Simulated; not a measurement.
# NiTe2 (P-3m1): equation of state

The task here is to estimate one member of a computed series from the others.

The COD entry's cell or inner coordinates are ideal or old and differ from later refinements, so a difference from it is no clean test against experiment.

Program: an electronic-structure code. Level of theory: DFT PBE, scalar-relativistic, plane waves, PAW. These are calculated values, not measurements.

The runs add the D3(BJ) dispersion term to the functional named.

**The system as given**

Symmetry: P-3m1, No. 164, trigonal system. The conventional cell has a = 3.837 Å, b = 3.837 Å, c = 5.136 Å, α = 90.00°, β = 90.00°, γ = 120.00°. Around Ni (site symmetry -3m) lie 6 Te at 2.57 Å. Te (site symmetry 3m) has 3 Ni at 2.57 Å as nearest neighbours.

Structure file:

```cif
data_structure
_symmetry_space_group_name_H-M 'P 1'
_symmetry_Int_Tables_number 1
_cell_length_a 3.8372
_cell_length_b 3.8372
_cell_length_c 5.1357
_cell_angle_alpha 90.000
_cell_angle_beta 90.000
_cell_angle_gamma 120.000
_cell_volume 65.49
loop_
_atom_site_label
_atom_site_type_symbol
_atom_site_fract_x
_atom_site_fract_y
_atom_site_fract_z
_atom_site_occupancy
Ni1 Ni 0.00000 0.00000 0.00000 1
Te1 Te 0.33333 0.66667 0.25545 1
Te2 Te 0.66667 0.33333 0.74455 1
```

This cell comes from an earlier session at PBE: 21.830 Å³/atom at 0.00 GPa, on a 10×10×6 mesh.

Volume factors to run: 0.980, 1.020, 0.960, 1.040.

The first run:

input.yaml

```yaml
crystal:
  lattice:
    - [3.8114952119, 0.0, 0.0]
    - [-1.905747606, 3.3008516799, 0.0]
    - [0.0, 0.0, 5.1012511894]
  atoms:
    - { symbol: Ni, position: [0.0, 0.0, 0.0] }
    - { symbol: Te, position: [0.3333333333, 0.6666666667, 0.2554467383] }
    - { symbol: Te, position: [0.6666666667, 0.3333333333, 0.7445532617] }
basis:
  ecutwfc: 420
  ecutrho_ratio: 4
kpoints:
  mp_grid: { grid: [10, 10, 6] }
hamiltonian:
  xc: pbe
  dispersion: d3bj
scf:
  occupations: { method: gaussian, width: 0.05 }
output:
  forces: true
  stress: true
  eigenvalues: true
relax:
  f_tol: 0.01
  max_steps: 40
  cell: { stress_tol: 0.1, fix: [volume] }
```

Run with:

```sh
dft run input.yaml --threads 4 --pin off --max-ram 10240MiB --backend cpu --events-out ev --progress --plain --runs-dir out
```

Among the steps run: Volume × 0.980; Scaling the volume by 1.020; At 0.960 of the relaxed volume; At 1.040 of the relaxed volume.

One table of the session follows, with a row left open; its other results are not shown here.

| volume (Å³/atom) | energy (meV/atom) | pressure (GPa) |
| --- | --- | --- |
| 20.957 | 8.14 | 3.08 |
| 21.393 | ? | ? |
| 21.830 | 0.00 | 0.00 |
| 22.266 | 1.78 | -1.27 |
| 22.703 | 6.75 | -2.33 |

Estimate the missing values for volume (Å³/atom) = 21.393.

Worked estimate for «energy (meV/atom)». A straight line through the neighbours (20.957, 8.14) and (21.830, 0.00) gives 8.14 + (0.00 − 8.14) × (21.393 − 20.957) / (21.830 − 20.957) = 4.07; a parabola fitted to 3 rows on both sides gives 2.12.

As computed: energy (meV/atom): 2.00; pressure (GPa): 1.46. In «energy (meV/atom)» the line misses by +2.07 and the parabola by +0.12.

volume (Å³/atom), energy (meV/atom) and a bar:
```
    20.96        8.1 ##############################
    21.39        2.0 #######
    21.83        0.0 
    22.27        1.8 #######
    22.70        6.8 #########################
```

Limits of these values: Spin–orbit coupling is left out, though the cell holds Te; it can open a gap where p bands cross.

Wall-clock times with 3 atoms in the input, where recorded: PBE+D3(BJ) fixed-volume relaxation (4 runs), 5.7 to 7 s each; PBE+D3(BJ) single point, 10 s. They ran on 4 threads of Intel Xeon Platinum 8559C (Emerald Rapids). Each time covers all that its run computed. The hosts were shared, and the program was a development build.
